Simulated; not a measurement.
**Find the missing element**

Cell vectors (Å):

```
0.0000 3.0457 3.0457
3.0457 0.0000 3.0457
3.0457 3.0457 0.0000
```

```tsv
atom	a	b	c
Sn	0.0000	0.0000	0.0000
X	0.5000	0.5000	0.5000
```

All numbers below come from PBEsol, all-electron LAPW, scalar-relativistic. k mesh 10×10×10, Fermi-Dirac smearing of 0.100 eV.

Harmonic phonons of a crystal by Kohn-Sham DFT at the given cell, standard atomic masses, acoustic sum rule imposed; negative wavenumbers are unstable modes.

| point | q a (r.l.u.) | q b (r.l.u.) | q c (r.l.u.) | branch | phonon wavenumber (cm⁻¹) |
| --- | --- | --- | --- | --- | --- |
| Gamma | 0 | 0 | 0 | 4 | 87.1 |
| L | 0.5 | 0 | 0 | 1 | 101.1 |
| L | 0.5 | 0 | 0 | 3 | 101.4 |
| L | 0.5 | 0 | 0 | 5 | 113 |
| L | 0.5 | 0 | 0 | 6 | 125.3 |
| X | 0.5 | 0.5 | 0 | 1 | 22.1 |
| X | 0.5 | 0.5 | 0 | 3 | 36.6 |
| X | 0.5 | 0.5 | 0 | 4 | 92.8 |
| X | 0.5 | 0.5 | 0 | 6 | 125.7 |

All X atoms are one element. Which one was computed?

Sb; the crystal is SnSb (Fm-3m).

Keep in mind: responses of metals move with mesh and smearing; a very soft zone-boundary mode, near an instability or sensitive to the mesh.

The PBEsol phonon run behind this took 9.7 min of wall time on one thread of Intel Xeon 6975P-C (Granite Rapids), with a peak memory of 1.4 GiB. The command was `dft run input.yaml --threads 1 --pin off --max-ram 3072MiB --backend cpu --events-out ev --progress --plain --runs-dir out`. The host was shared, and the program was a development build.
